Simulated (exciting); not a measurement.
Write the native input for exciting sodium that does the following.

- Task: single point
- Functional: PBE
- Potentials or basis: all-electron LAPW+lo, shipped species files, valence relativity iora*
- rgkmax: 7.5
- k mesh: 7 × 7 × 7
- Occupations: gaussian, width 0.05 eV
- Spin: no spin polarisation
- outputlevel: normal
- gmaxvr (cutoff of density and potential): 14 1/bohr
- lmaxapw (and lmaxmat): 10
- lmaxvr: 8
- nempty: 10
- Valence relativity: iora*
- epsengy: 1e-05 Ha
- epspot: 1e-05 Ha
- maxscl: 60
- Muffin-tin radii: Rb 2.3, Cl 1.9 bohr

RbCl:

```
Rb Cl
1.0
     3.93597    0.00000    0.00000
     0.00000    3.93597    0.00000
     0.00000    0.00000    3.93597
Rb Cl
1 1
Direct
  0.00000 0.00000 0.00000
  0.50000 0.50000 0.50000
```

Measurements of this composition are mostly on another form, of space group No. 225.

One way to write it, as run:

input.xml

```xml
<input>
  <title>RbCl</title>
  <structure speciespath="./" tshift="false">
    <crystal scale="1">
      <basevect>7.437906298504 0.000000000000 0.000000000000</basevect>
      <basevect>0.000000000000 7.437906298504 0.000000000000</basevect>
      <basevect>0.000000000000 0.000000000000 7.437906298504</basevect>
    </crystal>
    <species speciesfile="Rb.xml" rmt="2.3">
      <atom coord="0.000000000000 0.000000000000 0.000000000000"/>
    </species>
    <species speciesfile="Cl.xml" rmt="1.9">
      <atom coord="0.500000000000 0.500000000000 0.500000000000"/>
    </species>
  </structure>
  <groundstate do="fromscratch" ngridk="7 7 7" rgkmax="7.5" gmaxvr="14" lmaxapw="10" lmaxmat="10" lmaxvr="8" xctype="GGA_PBE" stype="Gaussian" swidth="0.00183747" nempty="10" ValenceRelativity="iora*" epsengy="1e-05" epspot="1e-05" maxscl="60" tforce="true" outputlevel="normal"/>
</input>
```

Potentials or basis: all-electron LAPW+lo, shipped species files, valence relativity iora*.

Run with:

```console
$ OMP_NUM_THREADS=1 exciting_smp
```

Results of the run:

```
Band gap on the k mesh                            : 5.01 eV, indirect (least direct gap 5.08 eV)
All electrons inside the program's atomic spheres : Rb 34.87; Cl 14.73 (radii Rb 2.3, Cl 1.9 bohr)
```

Caveat: an odd mesh through Γ misses points on the zone boundary, where band edges often lie.

It took 100 s on 1 thread of Arm Neoverse V2, with other jobs on the host, peak memory 0.15 GiB.
